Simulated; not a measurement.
## Relaxing SrGaSiH

Theory: DFT PBE, scalar-relativistic, plane waves, PAW. Cutoff 420 eV, Γ-centred k mesh, Gaussian smearing, no spin polarisation in the final step.

This is the end of a relaxation of cell and atoms.

```
CELL_PARAMETERS angstrom
4.19085 0.00000 0.00000
-2.09542 3.62938 0.00000
0.00000 0.00000 4.99370
ATOMIC_POSITIONS crystal
Sr 0.00000 0.00000 0.99917
Ga 0.66667 0.33333 0.54912
Si 0.33333 0.66667 0.44460
H 0.66667 0.33333 0.90402
```

Energies over the elements count from the elements' standard structures at the same level (H₂ as a molecule), with no empirical corrections.

(1) What space group does it have?

(2) What is its formation energy per atom?

(3) Is it a metal?

## Answers

(1) P3m1 (No. 156). Conventional cell: a = 4.191 Å, c = 4.994 Å. Around Sr lie 3 H at 2.47 Å; around Ga lie 1 H at 1.77 Å; around Si lie 3 Ga at 2.48 Å; H is coordinated by 1 Ga at 1.77 Å.

(2) -0.417 eV/atom.

(3) No, the gap on the 12×12×8 mesh is 0.47 eV.

The final run used a 12×12×8 mesh on its 4-atom cell and 0.02 eV smearing.

Cost: 2 runs of about 1.6 core-minutes in all, on Arm Neoverse V2 (shared hosts).